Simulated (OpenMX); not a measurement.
**SiO2: band structure with LDA**

The system is SiO2.

```
CELL_PARAMETERS angstrom
8.27706 0.00000 0.00000
0.00000 4.40434 2.48102
0.00000 -4.40434 2.48102
ATOMIC_POSITIONS crystal
Si 0.06267 0.65976 0.33133
Si 0.56267 0.33133 0.65976
Si 0.43733 0.65976 0.33133
Si 0.93733 0.33133 0.65976
O 0.95668 0.96807 0.53467
O 0.50000 0.39658 0.39658
O 0.04332 0.53467 0.96807
O 0.75000 0.42639 0.73877
O 0.45668 0.53467 0.96807
O 0.25000 0.73877 0.42639
O 0.54332 0.96807 0.53467
O 0.00000 0.39658 0.39658
```

The cell comes from a database or a generator and needn't be the stable form of this composition.

* Program: OpenMX 3.8.5
* Task: band structure
* Functional: LDA
* Potentials or basis: OpenMX 2013 LDA set, Si7.0-s2p2d1, O6.0-s2p2d1, grid cutoff 400 Ry
* k mesh: 5 × 7 × 7
* Occupations: fermi-dirac, width 0.05 eV
* Spin: no spin polarisation
* Mixing scheme: rmm-diisk
* SCF threshold: 1e-08 Ha
* Solver: band
* Max SCF cycles: 100

```json
{
 "Pressure": "2.1 GPa",
 "Largest force": "0.400 eV/Å",
 "Band gap on the k mesh": "6.20 eV, direct",
 "Band gap along the path": "6.20 eV, direct",
 "Mulliken charges": "Si +1.03; O -0.51, -0.52 e"
}
```

Forces in eV/Å, atoms in the order of the input:
```
Si  -0.007  0.020 -0.029
Si  -0.007 -0.020 -0.029
Si   0.007  0.020 -0.029
Si   0.007 -0.020 -0.029
O   -0.313 -0.248  0.008
O    0.000  0.000 -0.316
O    0.313  0.248  0.008
O    0.000 -0.025  0.352
O   -0.313  0.248  0.008
O    0.000  0.025  0.352
O    0.313 -0.248  0.008
O    0.000  0.000 -0.316
```

Levels at the corners of the path, in eV from the valence-band top:
```csv
point,band 30,band 31,band 32,band 33,band 34,band 35
Γ,-0.35,-0.10,0.00,6.20,8.29,9.04
X,-0.73,-0.70,-0.22,8.98,9.04,9.40
S,-0.68,-0.52,-0.15,8.27,8.88,9.30
R,-0.59,-0.41,-0.36,8.47,8.63,9.07
A,-0.61,-0.50,-0.50,8.84,8.84,9.40
Z,-0.47,-0.12,-0.12,7.03,7.03,9.12
Γ,-0.35,-0.10,0.00,6.20,8.29,9.04
Y,-0.73,-0.45,-0.08,8.30,8.92,9.16
X1,-0.73,-0.70,-0.22,8.98,9.04,9.40
A1,-0.61,-0.50,-0.50,8.84,8.84,9.40
T,-0.61,-0.33,-0.33,8.52,8.52,9.12
Y|Z,-0.73,-0.45,-0.08,8.30,8.92,9.16
T,-0.61,-0.33,-0.33,8.52,8.52,9.12
```

It took 5 min on 1 thread of Arm Neoverse V2 (shared host), peak memory 1.5 GiB.

Caveat: Mulliken charges move with the basis; the basis of atomic orbitals isn't converged, which shifts pressures, moduli and gaps.
